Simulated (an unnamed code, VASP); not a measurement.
Two plane-wave programs on CsBr

```
Cs Br
1.0
     4.14966    0.17144    0.17144
     0.17144    4.14966   -0.17144
     0.17144   -0.17144    4.14966
Cs Br
1 1
Direct
  0.00000 0.00000 0.00000
  0.50000 0.50000 0.50000
```

Alike in both runs: task single point; functional PBE; k mesh 6 × 6 × 6; occupations gaussian, width 0.02 eV; no spin polarisation.

|  | VASP | unnamed code |
| --- | --- | --- |
| version | VASP 6.6.1 | unnamed code |
| potentials or method | VASP PAW PBE potentials, release 64 (Cs_sv, Br) | scalar-relativistic, plane waves, PAW |
| plane-wave cutoff (eV) | 520 | 420 |
| valence electrons in the cell | 16 | 16 |

VASP gave:

* gap on the k mesh at the Fermi level (eV): 4.59
* least direct gap on the mesh (eV): 4.59
* pressure (GPa): 4.3
* largest component of the traceless stress (GPa): 2.06

Q: Estimate the unnamed code's values.

A: gap on the k mesh at the Fermi level (eV): 4.61; least direct gap on the mesh (eV): 4.61; pressure (GPa): 4.2; largest component of the traceless stress (GPa): 2.01.

The functional is the same, so the differences come from potentials, cutoffs and numerics.

Caveats: spin-orbit coupling is left out, which moves the levels of the heavy elements. A k mesh can miss the band edges.

Run times:

|  | VASP | unnamed code |
| --- | --- | --- |
| wall time | not given | 7.9 s |
| run on | 1 core | 1 thread |
| processor | Intel Xeon Platinum 8488C (Sapphire Rapids) | not recorded |
| launch command | `mpirun -np 1 vasp_std > vasp.out` | `dft run input.yaml --threads 1 --pin off --max-ram 1331MiB --backend cpu --events-out ev --progress --plain --runs-dir out` |

Each run was timed once on a shared host, so it is rough. A time includes anything else that the run computed. The unnamed code was a development build. These times show the scale of the cost.
